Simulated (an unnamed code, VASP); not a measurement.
**Two plane-wave programs on Ni2H**

```
Ni H
1.0
     2.51556    0.00000    0.00000
    -1.25778    2.17854    0.00000
     0.00000    0.00000    4.18371
Ni H
2 1
Direct
  0.00000 0.00000 0.77057
  0.66667 0.33333 0.28870
  0.33333 0.66667 0.02474
```

The cell comes from a database or a generator and needn't be the stable form of this composition.

Alike in both runs: task band structure; functional r2SCAN; dispersion D4; k mesh 12 × 12 × 7; occupations gaussian, width 0.05 eV; collinear spin, antiferromagnetic start; fixed moment 3 μB; Hubbard terms Ni d U = 5 eV.

|  | VASP | unnamed code |
| --- | --- | --- |
| version | VASP 6.6.1 | unnamed code |
| potentials or method | VASP PAW PBE potentials, release 54 (Ni, H) | unnamed-code PAW |
| plane-wave cutoff (eV) | 520 | 500 |
| valence electrons in the cell | 21 | 37 |

```tsv
	VASP	unnamed code	unnamed code less VASP
gap on the k mesh at the Fermi level (eV)	none	none	-
rms of the force components (eV/Å)	0.232	0.259	+0.0268
net moment per atom (μB)	1.00	1.00	0.000
size of the moment on the site where the two differ most (μB)	1.48	1.06	-0.425
dispersion energy (meV/atom)	-121.7	-121.8	-0.04
```

Site moments also hang on the region over which each program counts them. The programs project onto different local orbitals, so the same U acts differently. Atom by atom the forces differ by 0.082 eV/Å (rms over components). A gap of «none» marks a metal or a gap that the smearing closes. The two sets of potentials don't hold the same shells in valence.

Caveats: the moment is held away from its start; the total moment is fixed, so each spin has its own Fermi level; the U is typed as a test and isn't derived for this compound; the PAW data sets were made with another functional, which shifts forces and pressure a little (VASP); the magnetic or orbital state may not be the lowest (unnamed code); the PAW data sets come from PBE, with cores solved anew for the run's functional, which leaves a small shift of forces and pressure (unnamed code). The state reached can hang on the start; a lower one may exist.

How long it took:

|  | VASP | unnamed code |
| --- | --- | --- |
| wall time | not given | 9.4 min |
| run on | 1 core | 2 threads |
| processor | Intel Xeon Platinum 8488C (Sapphire Rapids) | Arm Neoverse V1 |
| launch command | `mpirun -np 1 vasp_std > vasp.out` | `dft run input.yaml --threads 2 --pin off --max-ram 5632MiB --backend cpu --events-out ev --progress --plain --runs-dir out` |

Each run was timed once on a host shared with other jobs, which can slow it. A run may also have computed things that aren't shown. The unnamed code was a development build.
